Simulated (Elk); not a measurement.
The system is LiCl.

```xyz
2
Lattice="0.0000 2.5648 2.5648 2.5648 0.0000 2.5648 2.5648 2.5648 0.0000" Properties=species:S:1:pos:R:3 pbc="T T T"
Cl    2.5648    2.5648    2.5648
Li    0.0000    0.0000    0.0000
```

Base run:

```yaml
Program: Elk 11.2.3 (patched build)
Functional: PBE
Potentials_or_basis: APW+lo converged
rgkmax: 10
k_mesh: 9 × 9 × 9
Occupations: fermi-dirac, width 0.05 eV
Spin: no spin polarisation
```

Its results: band gap on the k mesh 6.33 eV, direct.

Task: The run is repeated on the same cell with these changes: functional from PBE to PBEsol; muffin-tin radii from Li 1.8, Cl 2.2 bohr to Cl 2.2, Li 1.8 bohr. What comes out?

Result: Band gap on the k mesh 6.13 eV, direct.

Caveats: an odd mesh through Γ misses points on the zone boundary, where band edges often lie.

Not every run made on this cell is shown here.

Wall time of the runs with 2 atoms in the input: PBEsol single point, 33 s; PBE single point, 38 s. They ran on 4 threads of Arm Neoverse V1. Launch command: `OMP_NUM_THREADS=4 elk`. This isn't a like-for-like benchmark. The hosts were shared with other jobs.
